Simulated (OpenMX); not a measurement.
ZnNi:

```
CELL_PARAMETERS angstrom
2.90830 0.00000 0.00000
0.00000 2.90830 0.00000
0.00000 0.00000 2.90830
ATOMIC_POSITIONS crystal
Zn 0.50000 0.50000 0.50000
Ni 0.00000 0.00000 0.00000
```

| Quantity | Value |
| --- | --- |
| Program | OpenMX 3.8.5 |
| Task | single point |
| Functional | PBE |
| Potentials or basis | OpenMX 2013 PBE set, Zn6.0H-s3p2d2, Ni6.0H-s3p2d2, grid cutoff 500 Ry |
| k mesh | 9 × 9 × 9 |
| Occupations | fermi-dirac, width 0.05 eV |
| Spin | collinear spin, ferromagnetic start |
| Starting moments | [0.0, 1.0] μB |

On this cell: pressure -0.6 GPa; largest force zero by symmetry; net moment 0.00 μB per cell; band gap on the k mesh none (metal or under the smearing width).

The same run follows on a disturbed copy (atoms moved at random, drawn with an rms of 0.05 Å):

```
Zn Ni
1.0
     2.90830    0.00000    0.00000
     0.00000    2.90830    0.00000
     0.00000    0.00000    2.90830
Zn Ni
1 1
Direct
  0.50771 0.51846 0.50057
  0.01689 0.00479 0.99024
```

Problem. What changes?

Solution. The energy (extrapolated to zero smearing) moves by +5.4 meV/atom; pressure -0.4 GPa; largest force 0.377 eV/Å; net moment 0.00 μB per cell; band gap on the k mesh none (metal or under the smearing width).

Forces in eV/Å, atoms in the order of the input:
```
Zn   0.173 -0.267 -0.182
Ni  -0.187  0.265  0.192
```

Caveats: the basis of atomic orbitals isn't converged, which shifts pressures, moduli and gaps.

Time and hardware: of two timed runs behind this (PBE single point; inputs of 2 atoms), the shorter took 4 min of wall time and the longer 4.3 min, on one thread of AMD EPYC 7R43 (Zen 3). Launch command: `openmx ZnNi.dat -nt 1 > ZnNi.std`. The hosts were shared with other jobs, which can slow a run.
